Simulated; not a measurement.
The elements of this relaxed crystal are hidden behind letters.

```
lattice vectors (Å)
   5.3202    0.0000    0.0000
   0.0000    5.3202    0.0000
   0.0000    0.0000    5.3202
fractional positions
X 0.2500 0.0000 0.5000
X 0.5000 0.7500 0.0000
X 0.7500 0.0000 0.5000
X 0.5000 0.2500 0.0000
X 0.0000 0.5000 0.7500
X 0.0000 0.5000 0.2500
Z 0.0000 0.0000 0.0000
Z 0.5000 0.5000 0.5000
```

Level of theory: DFT PBE, scalar-relativistic, plane waves, PAW. Settings of the last relaxation (8-atom cell): 420 eV, 8×8×8 k points, Gaussian smearing of 0.10 eV, no spin polarisation.

```
Space group                              : Pm-3n (No. 223)
Conventional cell                        : a = 5.320 Å
Volume per atom                          : 18.82 Å³
Density                                  : 14.59 g/cm³
Energy over the elements                 : −0.04 eV/atom
Gap on the 8×8×8 mesh of the 8-atom cell : 0 eV (a metal)
```

Energies are uncorrected and count from the elements' standard states at the same level.

Question: X is a d-block element of period 6 and Z is a p-block element of period 5. Which elements are they?

Answer: X = Ta, Z = Sn, so the formula is Ta3Sn, here in the A15 type. Density times volume gives a mean mass of 14.59 × 18.82/1.6605 = 165.4 u per atom, and this set has 165.4 u. Ta is surrounded by 2 Ta at 2.66 Å, 4 Sn at 2.97 Å and 8 Ta at 3.26 Å; Sn is surrounded by 12 Ta at 2.97 Å. 

These runs have no spin–orbit coupling, which can matter for Ta. A later test with randomly moved atoms came back to the same energy, though modes that don't fit the test's cell weren't probed.

Wall times with 8 atoms in the input, where recorded: PBE single point, 2.2 s; PBE cell relaxation (2 runs), 12 to 17 s each. They ran on one thread of AMD EPYC 9R45 (Zen 5). Launch command: `dft run input.yaml --threads 1 --pin off --max-ram 2560MiB --backend cpu --events-out ev --progress --plain --runs-dir out`. This isn't a like-for-like benchmark. The hosts were shared with other jobs. The program was a development build.
